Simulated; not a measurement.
# WO3 (P6/mmm): band structure with RPBE

Aim: the band structure of WO3 with RPBE.

All numbers are computed with an electronic-structure code; they aren't measurements. Logs are shortened: lines on timing, memory, paths and dates and some standing lists are left out, and cuts for length are marked.

### 1 The structure

Symmetry: P6/mmm, No. 191, hexagonal system. Conventional cell: a = 7.298 Å, b = 7.298 Å, c = 3.899 Å, α = 90.00°, β = 90.00°, γ = 120.00°. W (site symmetry mmm) is surrounded by 6 O at 1.89 to 1.95 Å. O (site symmetry mm2) has 2 W at 1.89 Å as nearest neighbours. O (site symmetry mmm) is surrounded by 2 W at 1.95 Å.

### 2 Band structure, RPBE

Input file input.yaml:

```yaml
crystal:
  lattice:
    - [7.298, 0.0, 0.0]
    - [-3.649, 6.3202533968, 0.0]
    - [0.0, 0.0, 3.899]
  atoms:
    - { symbol: W, position: [0.0, 0.5, 0.0] }
    - { symbol: W, position: [0.5, 0.5, 0.0] }
    - { symbol: W, position: [0.5, 0.0, 0.0] }
    - { symbol: O, position: [0.424, 0.212, 0.0] }
    - { symbol: O, position: [0.212, 0.788, 0.0] }
    - { symbol: O, position: [0.788, 0.576, 0.0] }
    - { symbol: O, position: [0.576, 0.788, 0.0] }
    - { symbol: O, position: [0.788, 0.212, 0.0] }
    - { symbol: O, position: [0.212, 0.424, 0.0] }
    - { symbol: O, position: [0.0, 0.5, 0.5] }
    - { symbol: O, position: [0.5, 0.5, 0.5] }
    - { symbol: O, position: [0.5, 0.0, 0.5] }
hamiltonian:
  xc: rpbe
  pseudopotentials: { kind: paw }
kpoints:
  mp_grid: { grid: [4, 4, 7] }
  band_path:
    path:
      - [[0.0, 0.0, 0.0], [0.5, 0.0, 0.0], [0.3333333333, 0.3333333333, 0.0], [0.0, 0.0, 0.0], [0.0, 0.0, 0.5], [0.5, 0.0, 0.5], [0.3333333333, 0.3333333333, 0.5], [0.0, 0.0, 0.5]]
      - [[0.5, 0.0, 0.5], [0.5, 0.0, 0.0]]
      - [[0.3333333333, 0.3333333333, 0.0], [0.3333333333, 0.3333333333, 0.5]]
    npoints: 10
scf:
  occupations: { method: fermi_dirac, width: 0.05 }
  n_extra_bands: 30
output:
  forces: true
  stress: true
  eigenvalues: true
  fatbands: false
```

Potentials or basis: built-in PAW.

Command:

```bash
$ dft run input.yaml --threads 4 --pin off --max-ram 11264MiB --backend cpu --events-out ev --progress --plain --runs-dir out
```

Log:

```text
Warning: RAYON_NUM_THREADS=4 ignored (pool sized by the plan → 4); use --threads N
scf.n_extra_bands = 30 over 48 filled bands (N_el = 96.0): the run solves 78 bands
Engine: dft, x86_64-unknown-linux-gnu
Pseudopotentials: kind: paw
Pseudopotential: W, paw, valence charge 14, recommended cutoff 420 eV (normal), W.paw
Pseudopotential: O, paw, valence charge 6, recommended cutoff 420 eV (normal), O.paw
Functional definition: RPBE
  parameter kappa = 0.804
  parameter beta = 0.06672455060314922
  exchange = rpbe_x(kappa = kappa, mu = beta*pi^2/3)
  correlation = pbe_c(beta = beta)
Crystal: 12 atoms, lattice volume = 179.842 Å³
Basis set: ecut = 420 eV, 3493 PW (Γ), exchange–correlation on 100×100×54 points (8 copies of the dense FFT grid, shifted against one another)
Bands: 78, of which v1, the nominal top of the filled ones, is band 48 counted from 1 (47 counted from 0)
Symmetry: 24 space group operations
Space group: P6/mmm (ITA 191), of the structure as read, at distance tolerance 5.6e-5 Å
k-points: 16 of 112
Non-local potential: W, projectors of the file, l = 0: 3, l = 1: 2, l = 2: 2, l = 3: 1
Non-local potential: O, projectors of the file, l = 0: 2, l = 1: 2, l = 2: 1
PAW form: soft (Blöchl's): semilocal exchange-correlation on the pseudo side does not see the compensation charge
PAW frozen core: W, regenerated for the run's functional, and the local potential with it (the file was generated under x = pbe(κ = 0.804, μ = 0.2195149727645171), c = pbe(β = 0.06672455060314922))
PAW frozen core: O, regenerated for the run's functional, and the local potential with it (the file was generated under x = pbe(κ = 0.804, μ = 0.2195149727645171), c = pbe(β = 0.06672455060314922))
[... 30 lines left out ...]
  E_vxc        = -1554.151421  (∫ρ·V_xc dr)
  E_paw        = -27155.830787  (= ΣΔE_a)
  E_vpaw       = -683.349751  (= ΣTr[D̂ρ^β])
  E_aug_tail   = 0.021815  (compensation charges beyond the density's cutoff)
  E_ewald      = -4885.406227
  E_core_change = -0.240834  (= ΣΔE_core)
  E_smearing   = -0.000104  (= −TS)
  E_closure    = -0.000000  (closes the sum)
  Σ components = -36318.675772   (vs F -36318.675772, Δ=0.00e0)
--- Forces (eV/Å), atoms counted from 1 ---
  atom   1  W      0.00000000     0.00000000     0.00000000
  atom   2  W     -0.00000000     0.00000000     0.00000000
  atom   3  W      0.00000000     0.00000000     0.00000000
  atom   4  O     -0.18426662    -0.10638638     0.00000000
  atom   5  O     -0.18426662     0.10638638     0.00000000
  atom   6  O      0.00000000     0.21277277     0.00000000
  atom   7  O      0.18426662     0.10638638     0.00000000
  atom   8  O      0.18426662    -0.10638638     0.00000000
  atom   9  O      0.00000000    -0.21277277     0.00000000
  atom  10  O      0.00000000    -0.00000000     0.00000000
  atom  11  O     -0.00000000     0.00000000     0.00000000
  atom  12  O      0.00000000     0.00000000     0.00000000
  max |Σ_I F_I| component: 5.55e-17 eV/Å
--- Stress (GPa, compression-positive) ---
       12.451118       0.000000       0.000000
        0.000000      12.451118       0.000000
        0.000000       0.000000      -5.863292
  P = ⅓ Tr σ = 6.3463 GPa (63.463 kbar)
--- Band table (eV; the first three rows and the last of 16) ---
  k-point 0: bands = ["-69.7224", "-69.7208", "-69.7208", "-34.0652", "-34.0516", "-34.0516", "-33.9706", "-33.9284", "-33.9284", "-33.8623", "-33.8542", "-33.8542", "-13.5805", "-13.0800", "-13.0800", "-12.3541", "-12.3541", "-12.3378", "-11.5939", "-11.5141", "-11.5141", "-2.0815", "-1.8761", "-1.8761", "-0.6755", "1.2169", "1.4223", "1.4223", "1.8862", "2.2225", "2.3312", "2.3482", "2.3482", "2.5561", "2.5561", "2.6590", "2.6590", "3.5223", "3.5223", "3.6569", "3.8063", "3.8063", "3.8873", "3.8873", "4.0572", "4.2089", "4.2490", "4.2490", "5.7843", "5.8934", "5.8934", "7.5782", "7.5782", "9.2319", "9.3348", "9.3348", "9.4850", "10.9884", "10.9884", "11.0236", "11.8495", "13.2084", "13.2084", "15.1417", "16.0465", "16.0465", "16.4589", "17.4717", "17.5919", "17.5919", "19.3477", "19.5777", "20.2088", "21.2664", "21.5265", "21.9892", "21.9892", "22.0253"]
  k-point 1: bands = ["-69.7224", "-69.7208", "-69.7208", "-34.0647", "-34.0511", "-34.0511", "-33.9701", "-33.9280", "-33.9280", "-33.8724", "-33.8643", "-33.8643", "-13.5460", "-13.0619", "-13.0619", "-12.1708", "-12.1686", "-12.1686", "-11.5888", "-11.5093", "-11.5093", "-2.0798", "-1.8745", "-1.8745", "-0.6628", "0.7274", "0.9880", "0.9880", "1.3668", "1.8325", "1.8325", "2.2125", "2.3483", "2.3483", "2.5285", "2.5743", "2.5743", "3.4202", "3.5859", "3.5901", "3.5901", "3.6357", "3.6357", "3.8502", "3.8502", "4.0057", "4.0136", "4.0136", "6.6282", "6.7091", "6.7091", "7.5853", "7.5853", "9.3820", "9.4798", "9.4798", "9.7538", "11.7467", "11.8041", "11.8041", "12.2250", "13.5811", "13.5811", "15.1508", "16.1900", "16.1900", "16.5698", "17.4739", "17.7409", "17.7409", "18.0431", "19.1455", "21.2685", "21.4797", "21.7289", "21.7289", "21.7647", "21.8932"]
  k-point 2: bands = ["-69.7223", "-69.7207", "-69.7207", "-34.0635", "-34.0500", "-34.0500", "-33.9691", "-33.9269", "-33.9269", "-33.8952", "-33.8868", "-33.8868", "-13.4865", "-13.0358", "-13.0358", "-11.7325", "-11.6904", "-11.6904", "-11.5772", "-11.4986", "-11.4986", "-2.0759", "-1.8749", "-1.8749", "-0.6353", "-0.0658", "0.0562", "0.1156", "0.1156", "0.3468", "0.3468", "2.1636", "2.2960", "2.2960", "2.5857", "2.5857", "2.6599", "2.8205", "2.8703", "2.9327", "2.9327", "3.4252", "3.4252", "3.8361", "3.8361", "4.6302", "4.6943", "4.6943", "7.5970", "7.5970", "7.9079", "7.9684", "7.9684", "9.8294", "9.9109", "9.9109", "9.9160", "12.4455", "12.4455", "12.5894", "13.6719", "15.1058", "15.1787", "15.1787", "16.5975", "16.5975", "16.8026", "16.8990", "17.4786", "18.0151", "18.0151", "18.6033", "20.1735", "20.2477", "20.2477", "21.2295", "21.4368", "21.4368"]
  k-point 15: bands = ["-69.7218", "-69.7212", "-69.7207", "-34.0373", "-34.0373", "-34.0012", "-34.0011", "-33.9656", "-33.9403", "-33.9105", "-33.9076", "-33.9047", "-13.1168", "-12.8851", "-12.4023", "-12.3983", "-11.8039", "-11.7930", "-11.2843", "-11.2600", "-11.2356", "-1.4619", "-1.4178", "-1.2281", "-1.1804", "-1.0096", "-0.0572", "-0.0178", "0.1042", "0.2123", "0.2483", "0.6029", "0.6337", "0.8389", "1.3521", "1.5408", "1.8443", "1.9803", "2.1306", "3.6208", "3.6598", "3.8859", "3.9678", "4.1747", "4.5452", "4.5618", "4.9356", "4.9443", "7.7404", "8.7388", "8.9337", "8.9986", "9.4265", "9.4386", "9.4956", "10.0403", "10.0768", "13.1578", "13.6980", "14.0692", "15.0503", "15.2664", "15.7560", "15.9768", "16.1932", "16.3953", "16.4972", "16.5978", "16.9669", "17.6794", "17.9356", "19.1545", "19.2571", "19.9553", "20.1024", "20.1326", "21.0614", "21.3577"]
```

Wall time 4 s (4 threads of AMD EPYC 9R45 (Zen 5), shared host); peak memory 1 GiB.

Results:

- Free energy: -36318.6758 eV
- Pressure: 6.3 GPa
- Largest force: 0.213 eV/Å
- Band gap on the k mesh: 0.72 eV, indirect (least direct gap 1.54 eV)
- Band gap along the path: 0.67 eV, indirect (least direct gap 1.54 eV)

Forces on the atoms (eV/Å):
```
W    0.000  0.000  0.000
W    0.000  0.000  0.000
W    0.000  0.000  0.000
O   -0.184 -0.106  0.000
O   -0.184  0.106  0.000
O    0.000  0.213  0.000
O    0.184  0.106  0.000
O    0.184 -0.106  0.000
O    0.000 -0.213  0.000
O    0.000  0.000  0.000
O    0.000  0.000  0.000
O    0.000  0.000  0.000
```

Levels at the corners of the path, in eV from the valence-band top:
| point | band 46 | band 47 | band 48 | band 49 | band 50 | band 51 |
| --- | --- | --- | --- | --- | --- | --- |
| Γ | -0.90 | -0.86 | -0.86 | 0.67 | 0.78 | 0.78 |
| M | -0.89 | -0.86 | -0.81 | 0.74 | 2.62 | 2.68 |
| K | -1.06 | -1.06 | -0.67 | 1.80 | 1.80 | 1.99 |
| Γ | -0.90 | -0.86 | -0.86 | 0.67 | 0.78 | 0.78 |
| A | -0.07 | 0.00 | 0.00 | 2.49 | 2.49 | 3.81 |
| L | -0.53 | -0.43 | -0.02 | 2.73 | 3.60 | 3.84 |
| H | -0.30 | -0.21 | -0.21 | 2.57 | 4.05 | 4.05 |
| A | -0.07 | 0.00 | 0.00 | 2.49 | 2.49 | 3.81 |
| L | -0.53 | -0.43 | -0.02 | 2.73 | 3.60 | 3.84 |
| M | -0.89 | -0.86 | -0.81 | 0.74 | 2.62 | 2.68 |
| K | -1.06 | -1.06 | -0.67 | 1.80 | 1.80 | 1.99 |
| H | -0.30 | -0.21 | -0.21 | 2.57 | 4.05 | 4.05 |

Caveat: the pressure holds a Pulay correction of +0.5 GPa for the finite cutoff; spin-orbit coupling is left out, which moves the levels of the heavy elements; the PAW data sets come from PBE, with cores solved anew for the run's functional, which leaves a small shift of forces and pressure.
